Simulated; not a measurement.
**Au: equation of state with r2SCAN+D3(BJ)**

Au:

```xyz
1
Lattice="0.0000 2.0350 2.0350 2.0350 0.0000 2.0350 2.0350 2.0350 0.0000" Properties=species:S:1:pos:R:3 pbc="T T T"
Au    0.0000    0.0000    0.0000
```

```json
{
 "Program": "unnamed code",
 "Task": "equation of state",
 "Functional": "r2SCAN",
 "Dispersion": "D3(BJ)",
 "Potentials or basis": "all-electron LAPW, non-relativistic",
 "Basis error allowed": "0.001 eV/atom",
 "k mesh": "11 × 11 × 11",
 "Occupations": "tetrahedron",
 "Spin": "no spin polarisation"
}
```

| Property | Result |
| --- | --- |
| Equilibrium volume | outside the volumes run |

Energy against volume, from the lowest point:
```tsv
volume (Å³/atom)	energy (meV/atom)
15.843	412.17
16.181	314.71
16.518	230.54
16.855	158.19
17.192	96.37
17.529	43.98
17.866	0.00
```

All runs of the series together: 84 s on 1 thread of Intel(R) Xeon(R) Platinum 8488C (Sapphire Rapids), with other jobs on the host.

Caveat: relativity is left out, which matters for the heavier elements; with tetrahedron occupations forces and stress needn't match the slope of the energy; the dispersion damping was fitted for another functional or another form of the correction. The run has no spin-orbit coupling, so splittings on Au are missing.
